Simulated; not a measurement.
**Sensitivity of the gradients in Li4Ca2MgSi2N6 to the input**

Cell: a computed structure from the Materials Project (it need not be an observed phase).

Space group C2/m (No. 12); a = 5.9285, b = 9.8262, c = 5.6435 Å, β = 94.94°.

| site | Wyckoff | site symmetry | x | y | z |
| --- | --- | --- | --- | --- | --- |
| Li | 8j | 1 | 0.6611 | 0.3290 | 0.6247 |
| Ca | 4g | 2 | 0.5000 | 0.8220 | 0.0000 |
| Mg | 2a | 2/m | 0.0000 | 0.0000 | 0.0000 |
| Si | 4i | m | 0.3217 | 0.0000 | 0.3670 |
| N10 | 4i | m | 0.6221 | 0.0000 | 0.3131 |
| N12 | 8j | 1 | 0.1780 | 0.8554 | 0.2521 |

One atom of each set is listed; the run and its k-mesh use a cell of 15 atoms with edges of 5.74, 5.74, 5.64 Å.

Reference run. Computed with an electronic-structure code: DFT, PBE, plane waves and PAW (field gradients read without the response of the frozen cores, which leaves them typically 4 to 6 % off), scalar-relativistic, 420 eV cutoff, Γ-centred 6×6×5 k-points, Fermi–Dirac smearing 0.02 eV.

Question: The input is changed as follows: `hamiltonian.pseudopotentials`: {kind: paw, frozen_core: stored} → {kind: paw, source: dft}; `basis.ecutwfc`: not typed → 500 eV; `hamiltonian.dispersion`: not typed → d3bjatm. What happens to V_zz (10²¹ V/m²) and η?

Answer: 

| site | V_zz reference | η reference | V_zz changed | η changed |
| --- | --- | --- | --- | --- |
| Li | 0.12 | 0.49 | 0.097 | 0.53 |
| Ca | -1.42 | 0.32 | -1.43 | 0.31 |
| Mg | 4.32 | 0.18 | 4.33 | 0.17 |
| Si | 2.43 | 0.40 | 2.75 | 0.39 |
| N10 | -2.70 | 0.73 | -2.48 | 0.74 |
| N12 | -1.09 | 0.66 | -0.98 | 0.59 |

The largest change of V_zz is on Si, from 2.43 to 2.75. In per cent, |V_zz| changes by +1 on Ca, 0 on Mg, +13 on Si, -9 to -8 on N (all sites that start above 0.5). The dispersion term itself leaves the density as it is. The changed run reads another set of PAW files. Its pressure is -4 GPa, against 0 GPa in the reference run. SCF iterations: 7 and 10. New warnings: cutoff below recommended. In the changed run the cutoff of 500 eV lies below the one recommended for these PAW files, so its values aren't converged ones.

Cost: of two timed runs behind this (inputs of 15 atoms), the shorter needed 29 s of wall time and the longer 45 s, on one thread of Intel Xeon Platinum 8488C (Sapphire Rapids). Launch command: `dft run input.yaml --threads 1 --pin off --max-ram 3072MiB --backend cpu --events-out ev --progress --plain --runs-dir out`. The hosts were shared with other jobs. The program was a development build.
